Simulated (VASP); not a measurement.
# InP (F-43m) in VASP: notebook

The runs below take InP through single point, with LDA.

Program: VASP 6.6.1. These are calculated values, not measurements. Logs are shortened: lines on timing, memory, paths and dates and some standing lists are left out, and cuts for length are marked.

**1. The undisturbed crystal**

The structure is cubic, space group F-43m (No. 216). Conventional cell: a = 5.861 Å, b = 5.861 Å, c = 5.861 Å, α = 90.00°, β = 90.00°, γ = 90.00°. In (site symmetry -43m) is surrounded by 4 P at 2.54 Å. P (site symmetry -43m) is surrounded by 4 In at 2.54 Å.

**2. Single point, LDA (grid = ENCUT=400 dk=0.6 cell=3x3x2 ISMEAR=0 SIGMA=0.05 LREAL=Auto EDIFF=1e-06)**

INCAR

```
SYSTEM = InP
PREC = Accurate
ENCUT = 400
EDIFF = 1E-6
ISMEAR = 0
SIGMA = 0.05
LREAL = Auto
LASPH = .TRUE.
NELM = 120
ALGO = Fast
ISIF = 2
LWAVE = .FALSE.
LCHARG = .FALSE.
GGA = CA
NBANDS = 174
NCORE = 1
KPAR = 2
```

KPOINTS

```
regular mesh
0
G
  2 2 2
  0 0 0
```

POSCAR

```
InP
1.0
    0.0000000000      8.7915000000      8.7915000000
    8.7915000000      0.0000000000      8.7915000000
    5.8610000000      5.8610000000      0.0000000000
In P
18 18
Direct
    0.0000000000      0.0000000000      0.0000000000
    0.0000000000      0.0000000000      0.5000000000
    0.0000000000      0.3333333333      0.0000000000
    0.0000000000      0.3333333333      0.5000000000
    0.0000000000      0.6666666667      0.0000000000
    0.0000000000      0.6666666667      0.5000000000
    0.3333333333      0.0000000000      0.0000000000
    0.3333333333      0.0000000000      0.5000000000
    0.3333333333      0.3333333333      0.0000000000
    0.3333333333      0.3333333333      0.5000000000
    0.3333333333      0.6666666667      0.0000000000
    0.3333333333      0.6666666667      0.5000000000
    0.6666666667      0.0000000000      0.0000000000
    0.6666666667      0.0000000000      0.5000000000
    0.6666666667      0.3333333333      0.0000000000
    0.6666666667      0.3333333333      0.5000000000
    0.6666666667      0.6666666667      0.0000000000
    0.6666666667      0.6666666667      0.5000000000
    0.2500000000      0.2500000000      0.3750000000
    0.2500000000      0.2500000000      0.8750000000
    0.2500000000      0.5833333333      0.3750000000
    0.2500000000      0.5833333333      0.8750000000
    0.2500000000      0.9166666667      0.3750000000
    0.2500000000      0.9166666667      0.8750000000
    0.5833333333      0.2500000000      0.3750000000
    0.5833333333      0.2500000000      0.8750000000
    0.5833333333      0.5833333333      0.3750000000
    0.5833333333      0.5833333333      0.8750000000
    0.5833333333      0.9166666667      0.3750000000
    0.5833333333      0.9166666667      0.8750000000
    0.9166666667      0.2500000000      0.3750000000
    0.9166666667      0.2500000000      0.8750000000
    0.9166666667      0.5833333333      0.3750000000
    0.9166666667      0.5833333333      0.8750000000
    0.9166666667      0.9166666667      0.3750000000
    0.9166666667      0.9166666667      0.8750000000
```

Potentials or basis: VASP PAW LDA potentials, release 64 (In_d, P).

The run is started by

```
$ cat potpaw_LDA.64/In_d/POTCAR potpaw_LDA.64/P/POTCAR > POTCAR
$ mpirun -np 4 vasp_std > vasp.out
```

OUTCAR:

```text
SYSTEM = InP
   PREC = Accurate
   ENCUT = 400
   EDIFF = 1E-6
   ISMEAR = 0
   LREAL = Auto
   LASPH = .TRUE.
   NELM = 120
   ISIF = 2
   GGA = CA

 Found      6 irreducible k-points:

 Following reciprocal coordinates:
            Coordinates               Weight
  0.000000  0.000000  0.000000      1.000000
  0.500000  0.000000  0.000000      2.000000
  0.500000  0.500000  0.000000      1.000000
  0.000000  0.000000  0.500000      1.000000
  0.500000  0.000000  0.500000      2.000000
  0.500000  0.500000  0.500000      1.000000
   k-points           NKPTS =      6   k-points in BZ     NKDIM =      6   number of bands    NBANDS=    174
   number of dos      NEDOS =    301   number of ions     NIONS =     36
   total plane-waves  NPLWV = 381024
   dimension x,y,z NGX =    84 NGY =   84 NGZ =   54
   dimension x,y,z NGXF=   168 NGYF=  168 NGZF=  108
   ions per type =              18  18
   NGX,Y,Z   is equivalent  to a cutoff of  11.23, 11.23, 10.83 a.u.
   NGXF,Y,Z  is equivalent  to a cutoff of  22.46, 22.46, 21.66 a.u.
 SYSTEM =  InP
   PREC   = accura    normal or accurate (medium, high low for compatibility)
   ISTART =      0    job   : 0-new  1-cont  2-samecut
   ICHARG =      2    charge: 1-file 2-atom 10-const
   ISPIN  =      1    spin polarized calculation?
   LNONCOLLINEAR =      F non collinear calculations
   LSORBIT =      F    spin-orbit coupling
   LASPH  =      T    aspherical Exc in radial PAW
   ENCUT  =  400.0 eV  29.40 Ry    5.42 a.u.  20.28 20.28 13.52*2*pi/ulx,y,z
   NELM   =    120;   NELMIN=  2; NELMDL= -5     # of ELM steps
   EDIFF  = 0.1E-05   stopping-criterion for ELM
   LREAL  =      T    real-space projection
   EDIFFG = 0.1E-04   stopping-criterion for IOM
   NSW    =      0    number of steps for IOM
   IBRION =     -1    ionic relax: 0-MD 1-quasi-New 2-CG
   NFREE  =      0    steps in history (QN), initial steepest desc. (CG)
   ISIF   =      2    stress and relaxation
   ISYM   =      2    0-nonsym 1-usesym 2-fastsym
   POTIM  = 0.5000    time-step for ionic-motion
   TEBEG  =    0.0;   TEEND  =   0.0 temperature during run
   PSTRESS=    0.0 pullay stress
   NELECT =     324.0000    total number of electrons
   NUPDOWN=      -1.0000    fix difference up-down
   EMIN   =  10.00;   EMAX   =-10.00  energy-range for DOS
   EFERMI =   0.00;   METHOD = LEGACY
   ISMEAR =     0;   SIGMA  =   0.05  broadening in eV -4-tet -1-fermi 0-gaus
   EFERMI_NEDOS =   21; number of points for ismear=-14 and -15
   IALGO  =     68    algorithm
   IMIX   =      4    mixing-type and parameters
     AMIX     =   0.40;   BMIX     =  1.00
     AMIX_MAG =   1.60;   BMIX_MAG =  1.00
  volume/ion in A,a.u.               =      25.17       169.83
  Fermi-wavevector in a.u.,A,eV,Ry     =   1.162021  2.195901 18.371846  1.350293
  Thomas-Fermi vector in A             =   2.298587
   LORBIT       =      0    0 simple, 1 ext, 2 COOP (PROOUT), +10 PAW based schemes
   GGA     = CA    functional components
   LHFCALC =     F    Hartree Fock is set to
   AEXX    =    0.0000 exact exchange contribution
   IVDW    =     0    specifies the selected vdW correction
   LEPSILON=     F    determine dielectric tensor
   LRPA    =     F    only Hartree local field effects (RPA)
 non-spin polarized calculation
 RMM-DIIS sequential band-by-band and
 Gauss-broadening in eV      SIGMA  =   0.05
  energy-cutoff  :      400.00
  volume of cell :      906.00
 maximum number of plane-waves:     16517
 NGX is ok and might be reduce to    84
   NGX = 41   NGY = 41   NGZ = 27

 number of electron     323.9999991 magnetization

 Free energy of the ion-electron system (eV)
  ---------------------------------------------------
  ext. energy  EPLUGINS =         0.00000000
  ---------------------------------------------------
  free energy    TOTEN  =      -173.54548928 eV

  energy without entropy =     -173.54548928  energy(sigma->0) =     -173.54548928

 E-fermi :   5.2599     XC(G=0):  -9.6080

 val. band max:        5.0235092772   @ k =   0.0000   0.0000   0.0000
 cond. band min:       5.5259120786   @ k =   0.0000   0.0000   0.0000
 fundamental gap:      0.5024028014
 Fermi energy:         5.2599251307

 k-point     1 :       0.0000    0.0000    0.0000
  band No.  band energies     occupation
      1      -9.3411      2.00000
      2      -9.3411      2.00000
      3      -9.3411      2.00000
      4      -9.3411      2.00000
      5      -9.3235      2.00000
      6      -9.3235      2.00000
[... 166 lines left out ...]
    173       7.1135      0.00000
    174       7.4964      0.00000

 k-point     2 :       0.5000    0.0000    0.0000
  band No.  band energies     occupation
      1      -9.3644      2.00000
      2      -9.3401      2.00000
      3      -9.3401      2.00000
      4      -9.3397      2.00000
      5      -9.3397      2.00000
      6      -9.3102      2.00000
[... 166 lines left out ...]
    173       7.5393      0.00000
    174       7.5960      0.00000

 k-point     3 :       0.5000    0.5000    0.0000
  band No.  band energies     occupation
      1      -9.3632      2.00000
      2      -9.3410      2.00000
      3      -9.3410      2.00000
      4      -9.3410      2.00000
      5      -9.3410      2.00000
      6      -9.3200      2.00000
[... 166 lines left out ...]
    173       7.5211      0.00000
    174       7.5817      0.00000

 k-point     4 :       0.0000    0.0000    0.5000
  band No.  band energies     occupation
      1      -9.3332      2.00000
      2      -9.3332      2.00000
      3      -9.3204      2.00000
      4      -9.3204      2.00000
      5      -9.3204      2.00000
      6      -9.3204      2.00000
[... 166 lines left out ...]
    173       7.7639      0.00000
    174       7.8297      0.00000

 k-point     5 :       0.5000    0.0000    0.5000
  band No.  band energies     occupation
      1      -9.3288      2.00000
      2      -9.3288      2.00000
      3      -9.3284      2.00000
      4      -9.3284      2.00000
      5      -9.3211      2.00000
      6      -9.3211      2.00000
[... 166 lines left out ...]
    173       8.0438      0.00000
    174       8.3295      0.00000

 k-point     6 :       0.5000    0.5000    0.5000
  band No.  band energies     occupation
      1      -9.3295      2.00000
      2      -9.3295      2.00000
      3      -9.3295      2.00000
      4      -9.3295      2.00000
      5      -9.3198      2.00000
      6      -9.3198      2.00000
[... 166 lines left out ...]
    173       8.0994      0.00000
    174       8.4869      0.00000

------------------------ aborting loop because EDIFF is reached ----------------------------------------

  FORCE on cell =-STRESS in cart. coord.  units (eV):
  Direction    XX          YY          ZZ          XY          YZ          ZX
  --------------------------------------------------------------------------------------
  -------------------------------------------------------------------------------------
  Total       -6.1556483     -6.1556483     -7.7550239      1.2174317      0.1382154      0.1382154
  in kB      -10.8857085    -10.8857085    -13.7140601      2.1529181      0.2444215      0.2444214
  external PRESSURE =     -11.8284924 kB  Pullay stress =       0.0000000 kB

 VOLUME and BASIS-vectors are now :
 -----------------------------------------------------------------------------
  energy-cutoff  :      400.00
  volume of cell :      906.00
      direct lattice vectors                 reciprocal lattice vectors
     0.000000000  8.791500000  8.791500000    -0.056873116  0.056873116  0.056873116
     8.791500000  0.000000000  8.791500000     0.056873116 -0.056873116  0.056873116
     5.861000000  5.861000000  0.000000000     0.085309674  0.085309674 -0.085309674

 POSITION                                       TOTAL-FORCE (eV/Angst)
 -----------------------------------------------------------------------------------
      0.00000      0.00000      0.00000         0.002242      0.002242      0.014917
      2.93050      2.93050      0.00000         0.002242      0.002242      0.014917
      2.93050      0.00000      2.93050         0.002242      0.002242      0.014917
      5.86100      2.93050      2.93050         0.002242      0.002242      0.014917
      5.86100      0.00000      5.86100         0.002242      0.002242      0.014917
      8.79150      2.93050      5.86100         0.002242      0.002242      0.014917
[... 28 lines left out ...]
     10.25675     10.25675     16.11775        -0.002242     -0.002242     -0.014917
     13.18725     13.18725     16.11775        -0.002242     -0.002242     -0.014917
 -----------------------------------------------------------------------------------
    total drift:                               -0.022699     -0.022699      0.013751

  FREE ENERGIE OF THE ION-ELECTRON SYSTEM (eV)
  ---------------------------------------------------
  free  energy   TOTEN  =      -173.5454892794 eV

  energy  without entropy=     -173.5454892794  energy(sigma->0) =     -173.54548928
```

It took 4.4 min on 4 MPI ranks of Intel Xeon 6975P-C (Granite Rapids), shared host; peak memory 0.52 GiB.

The run converged, but some of its settings lie outside the range that counts as converged, so its numbers aren't taken as properties of the crystal.

Results:

```yaml
Free_energy: -173.5455 eV
Pressure: -1.2 GPa
Band_gap_on_the_k_mesh: 0.50 eV
```

Caveat: the k mesh is coarse (spacing up to 0.46 Å⁻¹), so the values aren't converged; the result breaks the symmetry of the cell; spin-orbit coupling is left out, which moves the levels of the heavy elements; the run breaks the cell's symmetry a little.

**3. Single point, LDA (grid = ENCUT=340 dk=0.45 cell=3x3x2 ISMEAR=0 SIGMA=0.05 LREAL=Auto EDIFF=1e-06)**

INCAR: that of step 2 with these lines changed.

```diff
@@ -2,3 +2,3 @@
 PREC = Accurate
-ENCUT = 400
+ENCUT = 340
 EDIFF = 1E-6
```

KPOINTS

```
regular mesh
0
G
  2 2 3
  0 0 0
```

POSCAR is that of step 2.

Potentials or basis: VASP PAW LDA potentials, release 64 (In_d, P).

The run is started by

```
$ cat potpaw_LDA.64/In_d/POTCAR potpaw_LDA.64/P/POTCAR > POTCAR
$ mpirun -np 4 vasp_std > vasp.out
```

It took 3.8 min on 4 MPI ranks of Intel Xeon 6975P-C (Granite Rapids), shared host; peak memory 0.48 GiB.

These settings aren't checked as converged: the numbers below hold their error.

Results:

* Free energy: -173.8009 eV
* Pressure: -1.5 GPa
* Band gap on the k mesh: 0.51 eV

Caveat: spin-orbit coupling is left out, which moves the levels of the heavy elements.

**4. The reference run**

An earlier run on the cell as given: functional PBEsol; potentials or basis VASP PAW PBE potentials, release 64 (In_d, P); cutoff 520 eV; k mesh 8 × 8 × 8; occupations fermi-dirac, width 0.05 eV; no spin polarisation.

* Pressure: 0.6 GPa
* Band gap on the k mesh: 0.61 eV, direct
